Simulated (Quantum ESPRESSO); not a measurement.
## ZrO2: single point with PBE0

ZrO2:

```
CELL_PARAMETERS angstrom
0.00000 2.54507 2.54507
2.54507 0.00000 2.54507
2.54507 2.54507 0.00000
ATOMIC_POSITIONS crystal
Zr 0.00000 0.00000 0.00000
O 0.75000 0.75000 0.75000
O 0.25000 0.25000 0.25000
```

Measurements of this composition are mostly on another form, of space group No. 14.

```json
{
 "Program": "Quantum ESPRESSO 7.5",
 "Task": "single point",
 "Functional": "PBE0",
 "Potentials or basis": "SG15 PBE 1.2",
 "Cutoff": "1197 eV",
 "Density cutoff": "4789 eV",
 "k mesh": "6 × 6 × 6",
 "Occupations": "fixed",
 "Spin": "no spin polarisation"
}
```

```yaml
Band_gap_on_the_k_mesh: 5.72 eV, indirect (least direct gap 6.11 eV)
```

Levels at points of the mesh, in eV from the valence-band top:
```
             k point  band 8  band 9  band 10  band 11  band 12  band 13  band 14  band 15  band 16
  (0.00, 0.00, 0.00)   -5.69   -5.69    -0.59    -0.59    -0.59     5.72     5.72     8.78    12.09
 (0.00, 0.00, -0.50)   -4.56   -2.77    -2.77    -1.83    -1.83     6.41     6.41     8.54    11.11
(0.00, -0.50, -0.50)   -3.47   -3.47    -1.63    -1.63     0.00     6.11     7.28     8.25     9.78
```

It took 14 min on 4 MPI ranks on Arm Neoverse V2, on a shared host, peak memory 6.1 GiB a rank.

 A k mesh can miss the band edges.
